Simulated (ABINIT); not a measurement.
**HgS: band structure with PBE**

The system is HgS.

```
Hg S
1.0
     0.00000    2.92585    2.92585
     2.92585    0.00000    2.92585
     2.92585    2.92585    0.00000
Hg S
1 1
Direct
  0.00000 0.00000 0.00000
  0.75000 0.75000 0.75000
```

Measurements of this composition are mostly on another form, of space group No. 152.

```json
{"Program": "ABINIT 10.8.3 (patched build)", "Task": "band structure", "Functional": "PBE", "Potentials or basis": "SPMS NC PBE v1.0", "Cutoff": "707 eV", "k mesh": "8 × 8 × 8", "Occupations": "fermi-dirac, width 0.05 eV", "Spin": "no spin polarisation"}
```

```
Pressure                                              : 4.1 GPa
Band gap on the k mesh                                : none (metal or under the smearing width)
Valence electrons inside the program's atomic spheres : Hg 16.48; S 3.85
```

Levels at the corners of the path, in eV from the Fermi level:
```
point  band 11  band 12  band 13  band 14  band 15  band 16
    Γ    -0.51    -0.06    -0.06    -0.06     5.95     5.95
    X    -4.92    -2.39    -2.39     3.17     3.38     8.46
    W    -5.21    -2.88    -2.38     3.76     5.25     6.70
    K    -5.16    -2.93    -1.94     3.28     4.66     8.07
    Γ    -0.51    -0.06    -0.06    -0.06     5.95     5.95
    L    -5.57    -1.03    -1.03     1.54     6.69     6.69
    U    -5.16    -2.93    -1.94     3.28     4.66     8.07
    W    -5.21    -2.88    -2.38     3.76     5.25     6.70
    L    -5.57    -1.03    -1.03     1.54     6.69     6.69
    K    -5.16    -2.93    -1.94     3.28     4.66     8.07
```

It took 82 s on 1 thread of Intel(R) Xeon(R) 6975P-C (Granite Rapids), with other jobs on the host, peak memory 0.14 GiB.

Caveat: spin-orbit coupling is left out, which moves the levels of the heavy elements.
